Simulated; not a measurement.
# TiFe: response to biaxial strain in the a-b plane

The task here is to estimate one member of a computed series from the others.

Method: DFT PBEsol, scalar-relativistic, plane waves, PAW.

3 further runs of the same task are left out: 3 set aside as unsound or not needed.

## The system as given

The structure is cubic, space group Pm-3m (No. 221). Conventional cell: a = 2.916 Å, b = 2.916 Å, c = 2.916 Å, α = 90.00°, β = 90.00°, γ = 90.00°. Ti (site symmetry m-3m) is surrounded by 8 Fe at 2.53 Å. Fe (site symmetry m-3m) has 8 Ti at 2.53 Å in its first shell of neighbours.

Structure file:

```cif
data_structure
_symmetry_space_group_name_H-M 'P 1'
_symmetry_Int_Tables_number 1
_cell_length_a 2.9164
_cell_length_b 2.9164
_cell_length_c 2.9164
_cell_angle_alpha 90.000
_cell_angle_beta 90.000
_cell_angle_gamma 90.000
_cell_volume 24.80
loop_
_atom_site_label
_atom_site_type_symbol
_atom_site_fract_x
_atom_site_fract_y
_atom_site_fract_z
_atom_site_occupancy
Ti1 Ti 0.50000 0.50000 0.50000 1
Fe1 Fe 0.00000 0.00000 0.00000 1
```

It is the result of an earlier relaxation at this level (volume 12.40 Å³/atom; gap on the mesh: none (metal)).

The first run:

Input file input.yaml:

```yaml
crystal:
  lattice:
    - [2.9163544378, 0.0, 0.0]
    - [0.0, 2.9163544378, 0.0]
    - [0.0, 0.0, 2.9163544378]
  atoms:
    - { symbol: Ti, position: [0.5, 0.5, 0.5] }
    - { symbol: Fe, position: [0.0, 0.0, 0.0] }
basis:
  ecutwfc: 420
kpoints:
  mp_grid: { grid: [18, 18, 18] }
hamiltonian:
  xc: pbesol
scf:
  occupations: { method: gaussian, width: 0.1 }
output:
  forces: true
  stress: true
  eigenvalues: true
```

Started as:

```console
$ dft run input.yaml --threads 1 --pin off --max-ram 2560MiB --backend cpu --events-out ev --progress --plain --runs-dir out
```

Among the steps run: The unstrained reference; Strain -1.0 %; The cell strained by +1.0 %; At -2.0 %; At +2.0 %; The cell strained by -3.0 %; Strain +3.0 %.

One table of the session follows, with a row left open; its other results are not shown here.

It belongs to the step «Energy and stress against strain (a metal throughout)». Lengths are those of the vectors of the cell that was run; stresses in GPa:

```
strain (%)  ΔE (meV/atom)  a (Å)  b (Å)  c (Å)
      -3.0           34.2  2.829  2.829  2.969
      -2.0           14.9  2.858  2.858  2.949
      -1.0            3.7  2.887  2.887  2.932
      +0.0            0.0  2.916  2.916  2.916
      +1.0              ?      ?      ?      ?
      +2.0           14.1  2.975  2.975  2.888
      +3.0           31.0  3.004  3.004  2.875
```

**Question.** Estimate the row for strain (%) = +1.0.

Worked estimate for «ΔE (meV/atom)». A straight line through the neighbours (0.0, 0.0) and (2.0, 14.1) gives 0.0 + (14.1 − 0.0) × (1.0 − 0.0) / (2.0 − 0.0) = 7.0; a parabola fitted to 4 rows on both sides gives 3.6.

**Answer.** ΔE (meV/atom): 3.6; a (Å): 2.946; b (Å): 2.946; c (Å): 2.902. In «ΔE (meV/atom)» the line misses by +3.4 and the parabola by 0.0.

ΔE is over the unstrained cell. Stress in GPa, positive in compression, on the Cartesian axes of the input. 

To keep in mind: The final runs have no spin polarisation, so a magnetic state may lie lower. Warnings in the runs' records: seeded moment not kept.

Wall time of the runs with 2 atoms in the input: PBEsol single point, 5 s; PBEsol cell relaxation (7 runs), 34 to 52 s each. They ran on one thread of Arm Neoverse V1 or Arm Neoverse V2. Each time covers all that its run computed. The hosts were shared with other jobs. The program was a development build.
